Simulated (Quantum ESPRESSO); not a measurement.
## MnAu2 under changes of volume

One of the cells (16.196 Å³/atom); the others are scaled copies at fixed shape and fractional positions:

```xyz
3
Lattice="-1.6815 1.6815 4.2960 1.6815 -1.6815 4.2960 1.6815 1.6815 -4.2960" Properties=species:S:1:pos:R:3 pbc="T T T"
Au    0.0000    0.0000    5.5848
Au    0.0000    0.0000    3.0072
Mn    0.0000    0.0000    0.0000
```

| Quantity | Value |
| --- | --- |
| Program | Quantum ESPRESSO 7.5 |
| Functional | LDA |
| Potentials or basis | GBRV 1.5 LDA |
| Cutoff | 612 eV |
| Density cutoff | 4898 eV |
| k mesh | 9 × 9 × 9 |
| Occupations | fermi-dirac, width 0.05 eV |
| Spin | collinear spin, ferromagnetic start |
| Starting moments | [0.0, 0.0, 4.0] μB |

```csv
volume (Å³/atom),energy over the lowest point (meV/atom),pressure (GPa),moment (μB per cell),largest force (eV/Å)
15.224,?,?,?,?
15.548,1.38,2.2,3.91,2.274
15.872,0.00,-1.3,3.95,2.059
16.196,5.22,-4.3,3.98,1.863
16.520,16.29,-7.0,4.01,1.682
16.843,32.51,-9.4,4.04,1.515
17.167,53.21,-11.5,4.06,1.359
```

Task: What does the run at 15.224 Å³/atom give?

Result: Energy over the lowest point 10.20 meV/atom; pressure 6.1 GPa; moment 3.87 μB per cell; largest force 2.506 eV/Å.

Worked out: A Birch-Murnaghan fit of order 3 (a polynomial in V^(-2/3)) to the other rows has its minimum at 15.77 Å³/atom with B0 = V·E''(V) = 166 GPa and B' = 5.2 at fixed shape and positions, which overstates the stiffness. It gives 10.33 meV/atom at 15.224 Å³/atom, against the run's 10.20, and -dE/dV = 6.5 GPa, against 6.1. A straight line through the other rows of the moment, of slope 0.0927 μB per Å³/atom, extrapolates to 3.89 μB, against the run's 3.87.

Energies are extrapolated to zero smearing.

Caveats: forces of over 1 eV/Å show positions far from the minimum, so gaps and moduli don't describe the material at rest.

Time and hardware: 7 timed runs behind this (LDA single point; inputs of 3 atoms) needed 1.8 to 2.7 min of wall time each (median 1.8 min), on 2 MPI ranks of Arm Neoverse V2. Launch command: `OMP_NUM_THREADS=1 mpirun -n 2 pw.x -nk 2 -in pw.in > pw.out`. The hosts were shared with other jobs, which can slow a run.
